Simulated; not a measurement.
A plane-wave DFT run (scalar-relativistic PAW potentials unless the input names others): input and command.

```yaml
crystal:
  lattice:
    - [0.0, 2.7669121423, 2.7669121423]
    - [2.7669121423, 0.0, 2.7669121423]
    - [2.7669121423, 2.7669121423, 0.0]
  atoms:
    - { symbol: Mn, position: [0.75, 0.75, 0.75], spin: 1.1 }
    - { symbol: Mn, position: [0.25, 0.25, 0.25], spin: 1.1 }
    - { symbol: Mn, position: [0.0, 0.0, 0.0], spin: 0.94 }
    - { symbol: Al, position: [0.5, 0.5, 0.5] }
basis:
  ecutwfc: 420
kpoints:
  mp_grid: { grid: [12, 12, 12] }
hamiltonian:
  xc: pbe
scf:
  occupations: { method: gaussian, width: 0.1 }
  max_iter: 80
output:
  forces: true
  eigenvalues: true
  stress: true
magnetization:
  spin_polarized: true
total_charge: 6
```

```bash
dft run input.yaml --threads 1 --pin off --max-ram 2560MiB --backend cpu --events-out ev --progress --plain --runs-dir out
```

Abridged log:
```
Pseudopotentials: kind: paw
Pseudopotential: Mn, paw, valence charge 15, recommended cutoff 420 eV (normal)
Pseudopotential: Al, paw, valence charge 3, recommended cutoff 420 eV (normal)
Functional definition: PBE
Crystal: 4 atoms, lattice volume = 42.366 Å³
Basis set: ecut = 420 eV, 869 PW (Γ), exchange–correlation on 54×54×54 points (8 copies of the dense FFT grid, shifted against one another)
Bands: 28, of which v1, the nominal top of the filled ones, is band 21 counted from 1 (20 counted from 0)
Symmetry: 48 space group operations
Space group: Fm-3m (ITA 225), of the structure as read, at distance tolerance 3.5e-5 Å
Magnetic group: BNS 225.116 (UNI 1618), of the structure as read, at distance tolerance 3.5e-5 Å
k-points: 72 of 1728
Initial density: superposition of atomic densities (chi_scale 0.1, normalization cell)
Starting moments: Σ|m| = 3.14 μB on 3 of 4 sites
Initial wavefunctions: pseudopotential atomic-orbital guess
Functional: x = pbe(κ = 0.804, μ = 0.21951497), c = pbe(β = 0.06672455)
SCF iter   1: F=—  HF=-12418.124890 eV  |F-HF|=—  |Δ(HF+E_count)|=         —  Δρ=7.84e-1 (↑7.84e-1 ↓1.51e-1) dr2=2.28e2  dr2_m=5.00e1  M=12.000 μB ∫|m|=12.000 μB  β_m=0.30  ethr=3.10e-3  ⟨swp⟩=3.6  Hψ=15530  notcnv=0
Mixer restart at iter 1: flushing history
spin=Collinear: Kerker preconditioning applied to the charge; magnetization (m = ρ↑ − ρ↓) channel mixes plain (no charge-response kernel on spin).
SCF iter   2: F=—  HF=-12359.939410 eV  |F-HF|=—  |Δ(HF+E_count)|=    5.82e1  Δρ=4.69e-1 (↑4.69e-1 ↓8.18e-2) dr2=7.88e1  dr2_m=2.30e1  M=12.586 μB ∫|m|=12.590 μB  β_m=0.50  ethr=3.10e-3  ⟨swp⟩=4.1  Hψ=27743  notcnv=0  defer=4
automatic band count: the SCF goes on with 33 bands, as 28 were too few: the levels above may hold too much charge
SCF iter   3: F=—  HF=-12343.417444 eV  |F-HF|=—  |Δ(HF+E_count)|=    1.65e1  Δρ=3.61e-1 (↑3.61e-1 ↓2.47e-1) dr2=6.13e0  dr2_m=3.42e1  M=4.067 μB ∫|m|=6.020 μB  β_m=0.43  ethr=3.10e-3  ⟨swp⟩=4.0  Hψ=12930  notcnv=0  defer=590
SCF iter   4: F=—  HF=-12342.662002 eV  |F-HF|=—  |Δ(HF+E_count)|=   7.55e-1  Δρ=2.96e-1 (↑2.96e-1 ↓2.53e-1) dr2=2.24e0  dr2_m=2.87e1  M=4.463 μB ∫|m|=8.669 μB  β_m=0.69  ethr=3.10e-3  ⟨swp⟩=3.6  Hψ=9663  notcnv=0  defer=657
SCF iter   5: F=—  HF=-12341.868943 eV  |F-HF|=—  |Δ(HF+E_count)|=   7.93e-1  Δρ=2.35e-1 (↑2.35e-1 ↓1.99e-1) dr2=1.97e0  dr2_m=1.77e1  M=4.218 μB ∫|m|=9.127 μB  β_m=0.73  ethr=3.10e-3  ⟨swp⟩=3.2  Hψ=8635  notcnv=0  defer=635
SCF iter   6: F=—  HF=-12341.666668 eV  |F-HF|=—  |Δ(HF+E_count)|=   2.02e-1  Δρ=1.29e-1 (↑1.29e-1 ↓5.93e-2) dr2=2.00e0  dr2_m=3.18e0  M=4.156 μB ∫|m|=9.525 μB  β_m=0.66  ethr=3.10e-3  ⟨swp⟩=3.1  Hψ=8994  notcnv=0  defer=651
SCF iter   7: F=—  HF=-12341.314785 eV  |F-HF|=—  |Δ(HF+E_count)|=   3.52e-1  Δρ=7.88e-2 (↑7.88e-2 ↓3.96e-2) dr2=6.02e-1  dr2_m=1.30e0  M=4.028 μB ∫|m|=10.014 μB  β_m=0.82  ethr=3.10e-3  ⟨swp⟩=2.9  Hψ=7782  notcnv=0  defer=636
SCF iter   8: F=—  HF=-12341.094794 eV  |F-HF|=—  |Δ(HF+E_count)|=   2.20e-1  Δρ=2.07e-2 (↑2.07e-2 ↓1.51e-2) dr2=3.23e-2  dr2_m=1.18e-1  M=4.051 μB ∫|m|=10.428 μB  β_m=0.91  ethr=1.43e-3  ⟨swp⟩=2.4  Hψ=7071  notcnv=0  defer=627
   ...
SCF iter  10: F=—  HF=-12341.074888 eV  |F-HF|=—  |Δ(HF+E_count)|=   8.98e-3  Δρ=1.90e-3 (↑1.81e-3 ↓1.90e-3) dr2=7.67e-4  dr2_m=1.08e-3  M=4.039 μB ∫|m|=10.500 μB  β_m=0.96  ethr=4.31e-6  ⟨swp⟩=2.0  Hψ=8375  notcnv=0  defer=627
SCF iter  11: F=—  HF=-12341.075305 eV  |F-HF|=—  |Δ(HF+E_count)|=   4.17e-4  Δρ=3.02e-3 (↑3.02e-3 ↓3.13e-4) dr2=2.64e-3  dr2_m=9.53e-4  M=4.028 μB ∫|m|=10.463 μB  β_m=0.69  ethr=1.83e-6  ⟨swp⟩=2.0  Hψ=8700  notcnv=0  defer=624
SCF iter  12: F=—  HF=-12341.074745 eV  |F-HF|=—  |Δ(HF+E_count)|=   5.60e-4  Δρ=2.82e-4 (↑2.82e-4 ↓8.44e-5) dr2=2.92e-5  dr2_m=9.13e-6  M=4.035 μB ∫|m|=10.479 μB  β_m=0.84  ethr=1.83e-6  ⟨swp⟩=2.0  Hψ=7756  notcnv=0  defer=624
SCF iter  13: F=—  HF=-12341.074804 eV  |F-HF|=—  |Δ(HF+E_count)|=   5.92e-5  Δρ=1.53e-4 (↑6.30e-5 ↓1.53e-4) dr2=2.26e-5  dr2_m=1.16e-6  M=4.035 μB ∫|m|=10.479 μB  β_m=0.92  ethr=6.94e-8  ⟨swp⟩=2.0  Hψ=6006  notcnv=0  defer=624
SCF iter  14: F=—  HF=-12341.074800 eV  |F-HF|=—  |Δ(HF+E_count)|=   3.88e-6  Δρ=1.65e-4 (↑2.94e-5 ↓1.65e-4) dr2=7.29e-6  dr2_m=2.46e-6  M=4.035 μB ∫|m|=10.477 μB  β_m=0.84  ethr=5.37e-8  ⟨swp⟩=2.1  Hψ=6834  notcnv=0  defer=625
SCF iter  15: F=—  HF=-12341.074801 eV  |F-HF|=—  |Δ(HF+E_count)|=   1.42e-6  Δρ=8.93e-5 (↑1.62e-5 ↓8.93e-5) dr2=2.57e-6  dr2_m=6.90e-7  M=4.035 μB ∫|m|=10.477 μB  β_m=0.92  ethr=1.73e-8  ⟨swp⟩=1.5  Hψ=5141  notcnv=0  defer=625
SCF iter  16: F=—  HF=-12341.074802 eV  |F-HF|=—  |Δ(HF+E_count)|=   1.67e-7  Δρ=1.05e-5 (↑5.62e-6 ↓1.05e-5) dr2=4.87e-8  dr2_m=9.71e-9  M=4.035 μB ∫|m|=10.478 μB  β_m=0.96  ethr=6.11e-9  ⟨swp⟩=2.0  Hψ=6263  notcnv=0  defer=624
SCF iter  17: F=-12341.074802 eV  HF=-12341.074802 eV  |F-HF|=3.65e-9  |Δ(HF+E_count)|=   8.14e-9  Δρ=3.30e-6 (↑1.04e-6 ↓3.30e-6) dr2=4.46e-9  dr2_m=9.35e-10  M=4.035 μB ∫|m|=10.478 μB  ethr=1.16e-10  ⟨swp⟩=8.8  Hψ=23288  notcnv=0
SCF 1 converged in 17 iterations: F = -12341.074802 eV  dr2 = 4.46e-9
SCF converged after 17 iterations
Magnetization: 4.0353 μB (23.0176 up, 18.9824 down)
Absolute magnetization: 10.4776 μB (∫|ρ↑−ρ↓|, with the PAW one-centre terms)
Spin contamination: 2.7339 ħ² per cell (⟨S²⟩ above its minimum at these occupations)
Per-site moments (μB) at R_I (Å): [(3.30948375, 0.98843918), (3.30948375, 0.98843918), (-3.05823136, 0.98843918), (0.05845943, 0.98843918)]
Free energy (F): -12341.074802 eV
Harris-Foulkes:  -12341.074802 eV  (|F-HF|=3.65e-9)
Internal energy: -12341.068011 eV  (E = F + TS)
E sigma→0 (E₀):  -12341.071406 eV
Entropy (-TS):   -0.006790 eV (-1.698 meV/atom)
Fermi energy:    16.745357 eV
--- Forces (eV/Å), atoms counted from 1 ---
  atom   1  Mn     0.00000000     0.00000000     0.00000000
  atom   2  Mn     0.00000000     0.00000000     0.00000000
  atom   3  Mn     0.00000000     0.00000000     0.00000000
  atom   4  Al     0.00000000     0.00000000     0.00000000
--- Stress (GPa, compression-positive) ---
      264.849998       0.000000       0.000000
        0.000000     264.849998       0.000000
        0.000000       0.000000     264.849998
  P = ⅓ Tr σ = 264.8500 GPa (2648.500 kbar)
```

Problem. What is wrong with this input?

Solution. The fault is a net charge on a solid that should be neutral, 6 electrons a cell too few, offset by a uniform background, so that energy and pressure hang on that convention (total_charge: not typed → 6, the first being the value of the sound run). Setting it back cures it. The run converged all the same, with a total energy on another zero, pressure 264.85 GPa (with the neutralising background of the charged cell), largest force 0.000 eV/Å, no gap on the mesh, so convergence alone doesn't show that an input is right. A reference run from the same start on usual settings converged with pressure 25.47 GPa, largest force 0.000 eV/Å, no gap on the mesh.

Time: 58 s on 1 thread of Intel(R) Xeon(R) Processor @ 2.50GHz (Skylake/Cascade Lake) (shared host), peak memory 0.52 GiB.